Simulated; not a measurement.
**CaGa: all-electron results**

```
CELL_PARAMETERS angstrom
2.12475 -5.66631 0.00000
2.12475 5.66631 0.00000
0.00000 0.00000 4.32819
ATOMIC_POSITIONS crystal
Ca 0.35566 0.64434 0.75000
Ca 0.64434 0.35566 0.25000
Ga 0.06499 0.93501 0.75000
Ga 0.93501 0.06499 0.25000
```

Atoms are numbered in the order listed.

Structure from Materials Project entry mp-6914 (possibly hypothetical), not relaxed further.

Methods: DFT, r2SCAN, all-electron LAPW, scalar-relativistic; DFT, r2SCAN, PAW with the program's default frozen-core files, scalar-relativistic.

For LAPW: a Γ-centred 9×9×9 k mesh, Fermi–Dirac smearing of 0.05 eV, basis error target 1 meV/atom, no spin polarisation. PAW takes a cutoff of 500 eV at this cell (files made with PBE, cores remade for this functional). The runs share mesh, smearing and spin set-up. Values come from LAPW unless marked.

* Band gap: none: bands cross the Fermi level, a metal
* Stress xx, yy, zz (compression positive): -0.25, 0.18, -0.06 GPa
* Largest force: 0.041 eV/Å on Ga3
* Density of states at the Fermi level (0.2 eV bin): 2.32 states/eV per cell
* Löwdin charges (with 0.47 e of the cell spilling out of the atomic basis, so their sizes and signs hang on that basis): Ca1 1.58, Ga3 -1.34 e
* Bader charges (from the PAW run): Ca1 +1.34, Ga3 -1.34 e
* Volume per atom: 26.05 Å³
* Pressure at this cell: -0.04 GPa

Run times: of two timed runs behind this (inputs of 4 atoms), the shorter needed 83 s of wall time and the longer 2.4 min, on one thread of Intel Xeon Platinum 8375C (Ice Lake). Launch command: `dft run input.yaml --threads 1 --pin off --max-ram 4096MiB --backend cpu --events-out ev --progress --plain --runs-dir out`. The hosts were shared, and the program was a development build.
